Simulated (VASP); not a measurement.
The system is ScPt.

```xyz
2
Lattice="3.2894 0.0000 0.0000 0.0000 3.2894 0.0000 0.0000 0.0000 3.2894" Properties=species:S:1:pos:R:3 pbc="T T T"
Sc    1.6447    1.6447    1.6447
Pt    0.0000    0.0000    0.0000
```

The cell comes from a database or a generator and needn't be the stable form of this composition.

| Item | Value |
| --- | --- |
| Program | VASP 6.6.1 |
| Task | relaxation of cell and atoms |
| Functional | PBEsol |
| Potentials or basis | VASP PAW PBE potentials, release 64 (Sc_sv, Pt) |
| Cutoff | 600 eV |
| k mesh | 4 × 4 × 4 |
| Occupations | gaussian, width 0.1 eV |
| Spin | no spin polarisation |

At the start: pressure -2.8 GPa; volume 17.80 Å³/atom.

Task: Where does the relaxation end?

Result: Over 3 steps the energy falls by 3.1 meV/atom and the volume is 17.45 Å³/atom (-2.0 %); space group Pm-3m (No. 221, to 0.05 Å).

Step by step:
```csv
step,energy change (eV),largest force (eV/Å),pressure (GPa),volume (Å³)
1,0.0000,0.0000,-2.79,35.59
2,0.0043,0.0000,3.96,34.02
3,-0.0062,0.0000,-0.01,34.90
```

Final structure:
```
Sc Pt
1.0
     3.26781    0.00000    0.00000
     0.00000    3.26781    0.00000
     0.00000    0.00000    3.26781
Sc Pt
1 1
Direct
  0.50000 0.50000 0.50000
  0.00000 0.00000 0.00000
```

Caveat: the k mesh is coarse (spacing up to 0.48 Å⁻¹), so the values aren't converged; the PAW data sets were made with another functional, which shifts forces and pressure a little.

Run time: the PBEsol cell relaxation behind this (2 atoms in its input) took 14 s on one MPI rank of AMD EPYC 9R14 (Zen 4). Command: `mpirun -np 1 vasp_std > vasp.out`. The host was shared with other jobs, which can slow a run.
